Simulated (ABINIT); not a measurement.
# HfS in ABINIT: the effect of functional

Crystal: HfS.

```
Hf S
1.0
     3.38520    0.00000    0.00000
    -1.69260    2.93167    0.00000
     0.00000    0.00000    3.42924
Hf S
1 1
Direct
  0.00000 0.00000 0.00000
  0.66667 0.33333 0.50000
```

The cell comes from a database or a generator and needn't be the stable form of this composition.

Alike in all runs:

* Program: ABINIT 10.8.3 (patched build)
* Task: single point
* Potentials or basis: JTH PAW PBE v2.0
* Cutoff: 653 eV
* k mesh: 9 × 9 × 8
* Occupations: fermi-dirac, width 0.05 eV
* Spin: no spin polarisation

One run gave: pressure 4.6 GPa. Which functional did it use?
A. WC
B. RPBE
C. revPBE
D. AM05
E. LDA

B.

| functional | pressure (GPa) |
| --- | --- |
| LDA | -7.2 |
| PBEsol | -3.8 |
| RPBE | 4.6 |
| BLYP | 9.3 |
| AM05 | -4.5 |
| revPBE | 3.8 |
| PW91 | 1.8 |
| WC | -3.0 |

Caveats: the PAW data sets were made with another functional, which shifts forces and pressure a little.

Runs at the PBE level aren't shown here.

Run times: 8 timed runs behind this (inputs of 2 atoms) needed 23 to 28 s of wall time each (median 26 s), on one thread of Arm Neoverse V2. Of these: RPBE single point, 23 s; revPBE single point, 24 s; BLYP single point, 28 s; PW91 single point, 28 s. This isn't a like-for-like benchmark. The hosts were shared with other jobs.
